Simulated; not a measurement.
# A series in volume per atom on W

Results calculated with an electronic-structure code, not measured. Periodic Kohn-Sham DFT of a crystal at fixed atoms; pressure and stress are positive in compression; the energy is the free energy less that of spherical unpolarised free atoms; site moments are those in the method's own spheres, positive along +z.

Cell of the first row (space group Fm-3m, No. 225):
```
CELL_PARAMETERS angstrom
0.00000 1.98860 1.98860
1.98860 0.00000 1.98860
1.98860 1.98860 0.00000
ATOMIC_POSITIONS crystal
W 0.00000 0.00000 0.00000
```

Settings of every row: method all-electron LAPW; functional PBE; relativity scalar; k mesh 14x14x14; filling fermi-dirac; smearing width 0.05 eV; basis error target 0.25 meV/atom; nucleus gaussian.

Atom start moment: 0 on all atoms.

Limits: no spin-orbit coupling on heavy atoms.

| row | volume per atom (Å³) | energy less free atoms (eV/atom) | pressure (GPa) |
| --- | --- | --- | --- |
| 1 | 15.727 | -10.9233 | 14.004 |
| 2 | 15.894 | -10.9361 | 10.498 |
| 3 | 16.062 | -10.9453 | 7.169 |
| 4 | 16.396 | -10.9537 | 1.001 |
| 5 | 16.564 | -10.9533 | -1.855 |
| 6 | 16.731 | -10.9499 | -4.567 |
| 7 | 16.898 | -10.9438 | -7.141 |
| 8 | 17.065 | -10.935 | -9.585 |
| 9 | 17.4 | ? | ? |
| 10 | 17.567 | -10.8944 | -16.176 |
| 11 | 17.735 | -10.8765 | -18.15 |

Question: what energy less free atoms and pressure should row 9 give?

Worked fit of energy less free atoms. Take u = (V_r/V)^(2/3) − 1 with V_r = 16.648 Å³ an atom, which is twice the finite (Eulerian) strain; such expansions in the strain, on which the Birch-Murnaghan equation of state is built, carry the rest volume and the bulk modulus. The shown rows have u = 0.03867, 0.03138, 0.02418, 0.01022, 0.00338, -0.00331, -0.00989, -0.01636, -0.03519, -0.04129. Least squares give energy less free atoms = −10.95191 − 0.5027 × u + 32.101 × u² eV/atom; a straight line predicts inner rows, each left out in turn, worse (root mean square 0.019 against 6.1e-05 eV/atom). The rows lie off it by 0.0000, 0.0000, 0.0000, 0.0000, -0.0001, 0.0000, 0.0000, 0.0001, 0.0001, -0.0001. Its lowest point lies at u = 0.0078, or V = 16.45 Å³ an atom, and the curvature there gives the bulk modulus at fixed shape and fractions, B = (4/9)(1 + u)² E″(u)/V = 282 GPa. The withheld row has u = -0.02902, so the fit gives −10.95191 − 0.5027 × (-0.02902) + 32.101 × (-0.02902)² = -10.9103 eV/atom.

The calculation gave -10.9102 eV/atom. The fit lies 0.0001 eV/atom (0.13 % of the column's range) below it, one unit of the last digit.

Worked fit of pressure. Take u = (V_r/V)^(2/3) − 1 with V_r = 16.648 Å³ an atom, which is twice the finite (Eulerian) strain; such expansions in the strain, on which the Birch-Murnaghan equation of state is built, carry the rest volume and the bulk modulus. The shown rows have u = 0.03867, 0.03138, 0.02418, 0.01022, 0.00338, -0.00331, -0.00989, -0.01636, -0.03519, -0.04129. Least squares give pressure = −3.2417 + 404.843 × u + 1059.98 × u² GPa; a straight line predicts inner rows, each left out in turn, worse (root mean square 0.63 against 0.0059 GPa). The rows lie off it by 0.005, -0.008, 0.002, -0.006, 0.006, 0.003, 0.001, -0.004, 0.000, 0.001 (root mean square 0.0044 GPa). The pressure vanishes at u = 0.0078, or V = 16.45 Å³ an atom, and there the bulk modulus at fixed shape and fractions is B = −V dP/dV = (2/3)(1 + u) dP/du = 283 GPa. The withheld row has u = -0.02902, so the fit gives −3.2417 + 404.843 × (-0.02902) + 1059.98 × (-0.02902)² = -14.098 GPa.

The calculation gave -14.096 GPa. The fit lies 0.002 GPa (0.0062 % of the column's range) below it; its largest miss of a shown row is 0.008 GPa.

Run times: 11 timed runs behind this took 9.6 to 25 s of wall time each (median 15 s), on one thread of various Arm Neoverse and Intel Xeon processors. Launch command: `dft run input.yaml --threads 1 --pin off --max-ram 3072MiB --backend cpu --events-out ev --progress --plain --runs-dir out`. The hosts were shared, and the program was a development build.
